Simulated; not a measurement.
# Two runs on YbPb

The cell is COD entry 1537924, as deposited and not checked against the literature; nothing was relaxed. The listed cell was then made from it by scaling, straining or moving an atom.

First run: DFT, PBE, all-electron PAW with datasets made for the crystal, scalar-relativistic.

Command: `dft run input.yaml --threads 1 --pin off --max-ram 3072MiB --backend cpu --events-out ev --progress --plain --runs-dir out` The run took 69 s on 1 thread of Arm Neoverse V1, with other jobs on the host.

```yaml
crystal:
  lattice:
    - [3.5956379823, 0.0, 0.0]
    - [0.0, 3.5956379823, 0.0]
    - [0.0, 0.0, 4.443]
  atoms:
    - { symbol: Yb, position: [0.5, 0.5, 0.5] }
    - { symbol: Pb, position: [0.0556229523, 0.0, 0.0] }
kpoints:
  mp_grid: { grid: [9, 9, 8] }
scf:
  occupations: { method: fermi_dirac, width: 0.05 }
hamiltonian:
  xc: pbe
  pseudopotentials: { kind: all_electron, datasets: crystal }
output:
  forces: true
  stress: true
  eigenvalues: true
  efg: { contact_densities: true }
```

Result: converged; pressure 1.21 GPa; largest force 0.404 eV/Å; no gap on the k mesh; 18 SCF iterations.

Semilocal functionals without a Hubbard term describe localised f shells poorly; where the shell is localised, the real material differs.

No spin–orbit coupling, which matters for the heavy atoms here.

A second run of a changed input logged this at its end:

```
Error: inconsistent input (magnetization.spin_polarized): false but per-atom `spin:`, `per_species`, `initial_magnetization`, `magnetic_field`, or `spin_locking` is set
```

Q: What was wrong with the input?

A: A moment without spin polarisation, by this change (others could give a like log):
```diff
@@ -5,5 +5,5 @@
     - [0.0, 0.0, 4.443]
   atoms:
-    - { symbol: Yb, position: [0.5, 0.5, 0.5] }
+    - { symbol: Yb, position: [0.5, 0.5, 0.5], spin: 2.0 }
     - { symbol: Pb, position: [0.0556229523, 0.0, 0.0] }
 kpoints:
@@ -11,4 +11,5 @@
 scf:
   occupations: { method: fermi_dirac, width: 0.05 }
+  max_iter: 50
 hamiltonian:
   xc: pbe
```
